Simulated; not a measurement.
CuAgS: reading a single point

```
S Ag Cu
1.0
     2.03140    3.33229    0.00000
     2.03140   -3.33229    0.00000
     0.00000    0.00000   -7.99550
S Ag Cu
2 2 2
Direct
  0.80000 0.20000 0.75000
  0.20000 0.80000 0.25000
  0.00000 0.00000 0.00000
  0.00000 0.00000 0.50000
  0.46000 0.54000 0.75000
  0.54000 0.46000 0.25000
```

The numbers come from plane-wave PAW DFT: r2SCAN, collinear spin, 500 eV, 6×6×3 Γ-centred k points, fermi-dirac occupations (width 0.1 eV). Nothing was relaxed.

The state carries no moments; the state need not be the lowest.

**Stress.** The pressure is 0.8 GPa (compression positive), so with the atoms held at these fractions the cell would first expand. The principal stresses -2.4, 1.7, 2.9 GPa differ, so its shape would change too.
**Forces.** The largest is on Cu5 (and as large on other atoms): 0.16 eV/Å, components (0.00, -0.16, 0.00). It makes 180° with the line to a nearest neighbour, S1 at 2.27 Å, pointing away from it.
**Contacts.** S–Cu at 2.27 Å: least valence density 0.53 e/Å³ and ELF 0.23 there. S–Ag at 2.40 Å: least valence density 0.52 e/Å³ and ELF 0.31 there. Both are smooth PAW fields, read partly inside the augmentation spheres.
**Electronic structure.** The gap is 0.71 eV, indirect or between spins (the least direct gap found is 0.75 eV).
**Charges.** Bader charges in e: Cu +0.45, Ag +0.34, S -0.78. In the mean Cu gives up most and S takes most.
**Formation energy.** -0.17 eV an atom against the elements' usual phases (free molecules for gases, crystals otherwise, with no correction for O₂ or N₂), so it is bound against them; other compounds may still compete. Relaxing would lower it.

Origin: a database entry at a rescaled volume. Caveats: the input typed no starting moments.

The run behind this (6 atoms in its input) took 84 s on one thread (processor not recorded). The program was a development build.
